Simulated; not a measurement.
**Br under strain**

Computed with DFT PBE+D3(BJ), scalar-relativistic, plane waves, PAW. Run with 420 eV cutoff, 4×8×4 k-mesh, Gaussian smearing of 0.02 eV, no spin polarisation.

Reference structure (relaxed):

```xyz
8
Lattice="6.9880 0.0000 0.0000 0.0000 4.1515 0.0000 0.0000 0.0000 8.5728" Properties=species:S:1:pos:R:3 pbc="T T T"
Br    3.4940    1.4490    1.0211
Br    3.4940    3.5247    3.2654
Br    3.4940    2.7025    7.5518
Br    3.4940    0.6268    5.3075
Br    0.0000    3.5247    1.0211
Br    0.0000    1.4490    3.2654
Br    0.0000    0.6268    7.5518
Br    0.0000    2.7025    5.3075
```

Deformation: shear that moves c along a by the strain times its height over the a-b plane, the cell held and the atoms relaxed, all within the symmetry that the strain leaves. Energies are extrapolated to zero smearing. Gaps are Kohn–Sham gaps over the whole zone.

| strain (%) | ΔE (meV/atom) | a (Å) | b (Å) | c (Å) | gap (eV) |
| --- | --- | --- | --- | --- | --- |
| -6.0 | 1.0 | 6.988 | 4.152 | 8.588 | 1.32 |
| -4.0 | 0.4 | 6.988 | 4.152 | 8.580 | 1.32 |
| -2.0 | 0.1 | 6.988 | 4.152 | 8.575 | 1.32 |
| +0.0 | 0.0 | 6.988 | 4.152 | 8.573 | 1.32 |
| +2.0 | 0.1 | 6.988 | 4.152 | 8.575 | 1.32 |
| +4.0 | 0.4 | 6.988 | 4.152 | 8.580 | 1.32 |
| +6.0 | 1.0 | 6.988 | 4.152 | 8.588 | 1.32 |

(1) What stiffness (1/V) d²E/dε² at zero strain does a cubic fit over all points give?

(2) How fast does the gap move with strain on either side?

Answers

(1) A cubic fit gives (1/V) d²E/dε² = 3 GPa at zero strain (the shear constant for this plane and direction).

(2) 0 meV per percent on the compressed side and 0 meV per percent on the stretched side.

Cost: 7 runs of about 3.3 core-minutes in all, on Intel Xeon 6975P-C (Granite Rapids) (shared hosts).